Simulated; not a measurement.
## Self-consistent states of MnSe (Fm-3m)

Computed with an electronic-structure code (plane waves, PAW): PBE+U, U_eff = 4.0 eV (Dudarev form) on Mn d, fully localised double counting, scalar-relativistic datasets, 420 eV, PAW set soft_2, 6×6×6 mesh, Gaussian smearing of 0.05 eV.

```xyz
2
Lattice="0.0000 2.7240 2.7240 2.7240 0.0000 2.7240 2.7240 2.7240 0.0000" Properties=species:S:1:pos:R:3 pbc="T T T"
Mn    0.0000    0.0000    0.0000
Se    2.7240    2.7240    2.7240
```

The structure is that of a cell as deposited in COD, unrelaxed.

Cell and atoms stay fixed, and the cell was started in 6 ways, without spin–orbit coupling. The starts were built for 5 d electrons on Mn, a formal count that the converged states needn't keep. Starting moments of the plain starts: Mn1 5.00 μB (atoms counted from 1).

Energies count from the lowest free state found; constrained states (a lock kept on the moments, or spin off) can lie above or below free ones. A natural orbital (eigenvector of a shell's occupation matrix) is counted as filled above 0.75 (0.9 in a metal) and as partly filled from 0.35 up to that; ↑ and ↓ are the spin channels.

```tsv
state	reached from	ΔE (meV/atom)	gap (eV)	P (GPa)	cell spin moment (μB)	site spin moments (μB)	shell filling	Hubbard energy (eV/cell)	flags
1	from atoms, symmetry kept, no search; random orbitals: random mixtures, one electron fewer (draw 7); typed shells with each spin channel wholly full or empty (5+0 electrons), held for 5 iterations; 3 more	0.0	0.20	4.7	5.00	Mn 4.57; Se 0.09	Mn 5↑ 0↓, 5.25 e	0.54	–
```

The lowest free state (state 1) has 5 d electrons in filled orbitals, 5 of them unpaired, the high-spin filling, a gap of 0.20 eV. Its natural occupations are Mn1 spin up: 0.99 0.99 1.00 1.00 1.00; Mn1 spin down: 0.02 0.02 0.02 0.10 0.10.

All 6 free starts end within 3 meV/atom of the lowest, so here the result hardly hangs on the start.

With one Mn ion in the cell, Mn moments can't oppose each other.

In the lowest free state the fixed cell carries a pressure of 4.7 GPa (the cell is smaller than this level of theory would relax to); relaxing would change energies and could change the order of close states.

The lowest state found needn't be the ground state of this level of theory. U wasn't fitted or computed for this material, so the results show what this U gives and needn't match the real solid. A gap on the mesh alone may shrink between mesh points. Site moments are integrated in small spheres and here fall short of the shell's N↑ − N↓.

Cost: 11 timed runs behind this (inputs of 2 atoms) needed 2.1 to 22 s of wall time each (median 3.2 s), on 2 threads of Arm Neoverse V1. Launch command: `dft run input.yaml --threads 2 --pin off --max-ram 3072MiB --backend cpu --events-out ev --progress --plain --runs-dir out`. The hosts were shared with other jobs. The program was a development build.
